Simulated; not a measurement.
Set up this calculation, as the native input.

```yaml
Task: band structure
Functional: LDA
Potentials_or_basis: built-in PAW
Cutoff: "420 eV (not typed: the program's choice for these potentials)"
k_mesh: 6 × 6 × 6
Occupations: fermi-dirac, width 0.05 eV
Spin: spin-orbit coupling, no magnetisation
Path: "[[\"G\", \"X\", \"W\", \"K\", \"G\", \"L\", \"U\", \"W\", \"L\", \"K\"], [\"U\", \"X\"]]"
Points_for_each_segment_of_the_path: 14
```

The system is HgSe.

```
Hg Se
1.0
     0.00000    2.90461    2.90461
     2.90461    0.00000    2.90461
     2.90461    2.90461    0.00000
Hg Se
1 1
Direct
  0.00000 0.00000 0.00000
  0.50000 0.50000 0.50000
```

Measurements of this composition are mostly on another form, of space group No. 216.

One way to write it, as run:

input.yaml

```yaml
crystal:
  lattice:
    - [0.0, 2.904612, 2.904612]
    - [2.904612, 0.0, 2.904612]
    - [2.904612, 2.904612, 0.0]
  atoms:
    - { symbol: Hg, position: [0.0, 0.0, 0.0] }
    - { symbol: Se, position: [0.5, 0.5, 0.5] }
hamiltonian:
  xc: lda
  pseudopotentials: { kind: paw_fr }
magnetization:
  noncollinear: true
  spin_orbit: true
kpoints:
  mp_grid: { grid: [6, 6, 6] }
  band_path:
    path:
      - [[0.0, 0.0, 0.0], [0.5, 0.0, 0.5], [0.5, 0.25, 0.75], [0.375, 0.375, 0.75], [0.0, 0.0, 0.0], [0.5, 0.5, 0.5], [0.625, 0.25, 0.625], [0.5, 0.25, 0.75], [0.5, 0.5, 0.5], [0.375, 0.375, 0.75]]
      - [[0.625, 0.25, 0.625], [0.5, 0.0, 0.5]]
    npoints: 14
scf:
  occupations: { method: fermi_dirac, width: 0.05 }
  n_extra_bands: 6
output:
  forces: true
  stress: true
  eigenvalues: true
  fatbands: false
```

Potentials or basis: built-in PAW.

The run is started by

```console
$ dft run input.yaml --threads 2 --pin off --max-ram 5632MiB --backend cpu --events-out ev --progress --plain --runs-dir out
```

Results of the run:

```json
{
  "Pressure": "-7.0 GPa",
  "Band gap on the k mesh": "none (metal or under the smearing width)"
}
```

Caveat: the PAW data sets come from PBE, with cores solved anew for the run's functional, which leaves a small shift of forces and pressure.

It took 22 s on 2 threads of Arm Neoverse V1 (shared host), peak memory 0.56 GiB.
